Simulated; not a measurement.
Input and command of a plane-wave DFT calculation:

```yaml
crystal:
  lattice:
    - [0.0, 3.861, 3.51]
    - [3.861, 0.0, 3.51]
    - [3.861, 3.861, 0.0]
  atoms:
    - { symbol: Cs, position: [0.0, 0.0, 0.0] }
    - { symbol: Cl, position: [0.5, 0.5, 0.5] }
basis:
  ecutwfc: 420
kpoints:
  mp_grid: { grid: [6, 6, 6] }
hamiltonian:
  xc: lda
scf:
  occupations: { method: gaussian, width: 0.05 }
output:
  forces: true
  stress: true
  eigenvalues: true
```

```bash
dft run input.yaml --threads 1 --pin off --max-ram 2560MiB --backend cpu --events-out ev --progress --plain --runs-dir out
```

Processor: Arm Neoverse V2, 1 thread, on a host shared with other jobs.

Estimate time, memory and problem size.

About 2.2 s on 1 thread of Arm Neoverse V2 (shared host), peak memory 0.33 GiB. It solves 12 bands at 30 k points (the mesh reduced by symmetry) with about 2051 plane waves, in 6 SCF iterations.
